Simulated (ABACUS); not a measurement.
**Cr: single point with PBEsol**

The system is Cr.

```
CELL_PARAMETERS angstrom
-1.48445 1.48445 1.48445
1.48445 -1.48445 1.48445
1.48445 1.48445 -1.48445
ATOMIC_POSITIONS crystal
Cr 0.00000 0.00000 0.00000
```

| Quantity | Value |
| --- | --- |
| Program | ABACUS 3.10.1 |
| Task | single point |
| Functional | PBEsol |
| Potentials or basis | SG15 ONCV 1.2 PBE |
| Cutoff | 1361 eV |
| Density cutoff | 5442 eV |
| Basis | DZP LCAO (the cutoffs set its grid) |
| k mesh | 11 × 11 × 11 |
| Occupations | fermi-dirac, width 0.05 eV |
| Spin | collinear spin, ferromagnetic start |
| Starting moments | [3.0] μB |
| Orbital files | Cr Cr_confined-atom_7au_3s2p2d1f.orb |
| Radial cutoff of the potentials (pseudo_rcut) | 10 bohr |
| SCF threshold on the density | 1e-07 |
| Max SCF steps | 100 |
| Eigensolver | genelpa |
| Mixing | broyden |
| Mixing share | 0.4 |
| Symmetry key | 1 |

The pressure is -31.0 GPa and the band gap on the k mesh is none (metal or under the smearing width). The net moment is 0.00 μB per cell and the absolute moment is 0.00 μB per cell.

Levels at points of the mesh, in eV from the Fermi level:
Spin up:
```csv
k point,band 4,band 5,band 6,band 7,band 8,band 9,band 10,band 11
"(0.00, 0.00, 0.00)",-42.84,-7.56,-0.75,-0.75,-0.75,1.00,1.00,22.32
```
Spin down:
```tsv
k point	band 3	band 4	band 5	band 6	band 7	band 8	band 9	band 10	band 11	band 12
(0.00, 0.00, 0.00)	-42.84	-42.84	-7.56	-0.75	-0.75	-0.75	1.00	1.00	22.32	22.32
```

Wall time 11 s on 4 MPI ranks on Intel(R) Xeon(R) Platinum 8488C (Sapphire Rapids), on a shared host, peak memory 0.4 GiB a rank.

Caveat: the atomic orbitals were generated for these runs and aren't a published set; the starting moments collapsed, and a magnetic state may lie lower; the pressure on the cell as given is tens of GPa; the potentials were made for another functional, which shifts forces and pressure; the basis of atomic orbitals isn't converged, which shifts pressures, moduli and gaps.
